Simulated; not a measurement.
**H₄BrN and a variant**

Base: an entry of the Crystallography Open Database (COD) whose atoms were relaxed with PBE, the cell held.

```yaml
crystal:
  lattice:
    - [5.82600, 0.00000, 0.00000]
    - [0.00000, 5.82600, 0.00000]
    - [0.00000, 0.00000, 4.13600]
  atoms:
    - { symbol: H, position: [0.00000, 0.14719, 0.14395] }
    - { symbol: H, position: [0.35281, 0.50000, 0.14395] }
    - { symbol: H, position: [0.00000, 0.85281, 0.14395] }
    - { symbol: H, position: [0.64719, 0.50000, 0.14395] }
    - { symbol: H, position: [0.50000, 0.35281, 0.85605] }
    - { symbol: H, position: [0.85281, 0.00000, 0.85605] }
    - { symbol: H, position: [0.50000, 0.64719, 0.85605] }
    - { symbol: H, position: [0.14719, 0.00000, 0.85605] }
    - { symbol: Br, position: [0.00000, 0.50000, 0.42508] }
    - { symbol: Br, position: [0.50000, 0.00000, 0.57492] }
    - { symbol: N, position: [0.00000, 0.00000, 0.00000] }
    - { symbol: N, position: [0.50000, 0.50000, 0.00000] }
```

Atom numbers follow the list; atoms alike are taken as one site, whose name carries the number of the first.

All values are calculated (DFT, PBE, plane waves and PAW, scalar-relativistic, 420 eV cutoff, Γ-centred 5×5×7 k-points, Fermi–Dirac smearing 0.02 eV), not measured.

Problem. Variant: atom 7 (H) moved by 0.05 Å along (0.000, 0.050, 0.000) Å. What happens to the gradients (10²¹ V/m²)?

Solution. 

| site | atoms | V_zz base | η base | V_zz variant | η variant |
| --- | --- | --- | --- | --- | --- |
| H1 | 1, 3 | 2.67 | 0.00 | 2.66 | 0.00 |
| H2 | 2, 4 | 2.67 | 0.00 | 2.67 | 0.01 |
| H5 | 5 | 2.67 | 0.00 | 2.68 | 0.01 |
| H6 | 6, 8 | 2.67 | 0.00 | 2.67 | 0.00 |
| H7 | 7 | 2.67 | 0.00 | 1.93 | 0.01 |
| Br9 | 9 | -3.83 | 0.00 | -3.88 | 0.13 |
| Br10 | 10 | -3.83 | 0.00 | -3.78 | 0.26 |
| N11 | 11 | -0.063 | 0.00 | -0.062 | 0.68 |
| N12 | 12 | -0.063 | 0.00 | 0.26 | 0.58 |

The largest change of V_zz along a kept axis is on H7, from 2.67 to 1.93. In per cent, |V_zz| changes by -27 to 0 on H, -2 to +1 on Br (all sites that start above 0.5). Where |V_zz| stays above 0.1 and the axes keep their order, η moves most on Br10, from 0.00 to 0.26. On N12 the largest principal value lies along another axis in the second run, so the two V_zz can't be compared directly. The number of symmetry-distinct sites goes from 3 to 10.

The lattice is static: at room temperature ammonium may turn and average the couplings of its hydrogen.
For the variant: The atoms aren't relaxed after the move (largest force 1.2 eV/Å).

Run times: of two timed runs behind this (inputs of 12 atoms), the shorter needed 24 s of wall time and the longer 33 s, on one thread of Arm Neoverse V1 or Intel Xeon Platinum 8488C (Sapphire Rapids). Launch command: `dft run input.yaml --threads 1 --pin off --max-ram 2560MiB --backend cpu --events-out ev --progress --plain --runs-dir out`. The hosts were shared with other jobs. The program was a development build.
